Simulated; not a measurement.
Level of theory: DFT PBE, scalar-relativistic, plane waves, PAW. All cells share a 420 eV cutoff and Γ-centred k meshes spaced at most about 0.3 Å⁻¹ (2π included). No spin polarisation.

Each guess is relaxed in cell and atoms at zero pressure, on a coarse mesh first where it starts far from rest and then on a converged one. The steps can't lower the symmetry of the start, but it can rise. Energies are static (0 K, no zero-point motion).

Two unrelaxed guesses for Cd₄Te₃Se:

A.

Space group P3m1 (No. 156). a = 4.321 Å, b = 4.321 Å, c = 14.098 Å, α = 90.00°, β = 90.00°, γ = 120.00°
```json
{"atom": "Cd", "site": "1c", "symmetry": "3m.", "x": "0.6667", "y": "0.3333", "z": "0.2500"}
{"atom": "Cd", "site": "1c", "symmetry": "3m.", "x": "0.6667", "y": "0.3333", "z": "0.7500"}
{"atom": "Cd", "site": "1b", "symmetry": "3m.", "x": "0.3333", "y": "0.6667", "z": "0.5000"}
{"atom": "Cd", "site": "1b", "symmetry": "3m.", "x": "0.3333", "y": "0.6667", "z": "0.0000"}
{"atom": "Te", "site": "1c", "symmetry": "3m.", "x": "0.6667", "y": "0.3333", "z": "0.4380"}
{"atom": "Te", "site": "1c", "symmetry": "3m.", "x": "0.6667", "y": "0.3333", "z": "0.9379"}
{"atom": "Te", "site": "1b", "symmetry": "3m.", "x": "0.3333", "y": "0.6667", "z": "0.6879"}
{"atom": "Se", "site": "1b", "symmetry": "3m.", "x": "0.3333", "y": "0.6667", "z": "0.1880"}
```

B.

Space group P-4m2 (No. 115). a = 4.319 Å, b = 4.319 Å, c = 12.217 Å, α = 90.00°, β = 90.00°, γ = 90.00°
| atom | site | symmetry | x | y | z |
| --- | --- | --- | --- | --- | --- |
| Cd | 2g | 2mm. | 0.5000 | 0.0000 | 0.8750 |
| Cd | 2g | 2mm. | 0.5000 | 0.0000 | 0.3750 |
| Te | 2e | 2mm. | 0.0000 | 0.0000 | 0.2500 |
| Te | 1b | -4m2 | 0.5000 | 0.5000 | 0.0000 |
| Se | 1c | -4m2 | 0.5000 | 0.5000 | 0.5000 |

Task: Which guess leads to the lower structure, and by how much?

Result: B ends lower, by 6 meV/atom. A: P3m1 at 28.5 Å³/atom → P3m1 at 34.6 Å³/atom; B: P-4m2 at 28.5 Å³/atom → P-4m2 at 34.5 Å³/atom. Counting Se or Te atoms around Cd (for each partner element, those within 1.25 times its shortest distance or 1.15 times the sum of covalent radii, where it is the nearest in units of that sum or under 1.3), the end of A and the end of B both have Cd 4. End of A. Conventional cell: a = 4.605 Å, c = 15.072 Å. Cd on its first site has 3 Se at 2.76 Å and 1 Te at 2.87 Å; Te on its first site has 4 Cd at 2.84–2.87 Å; Se is surrounded by 4 Cd at 2.69–2.76 Å; 5 more sites not described. End of B. Conventional cell: a = 4.611 Å, c = 12.992 Å. Cd on its first site has 4 Te at 2.85–2.86 Å; Te on a site of symmetry 2mm has 4 Cd at 2.85 Å; Se is surrounded by 4 Cd at 2.73 Å; 2 more sites not described.

Ends held by symmetry can be saddle points. Neither end is the lowest form computed: that has Te and Se ordered on zinc blende sites, space group Pmm2 (No. 25), is reached from a Materials Project cell and lies 1 meV/atom below the better end. These runs have no spin–orbit coupling, which can matter for Te. Some structure types and database cells were kept out of the candidates from the start, so a known form may be missing.
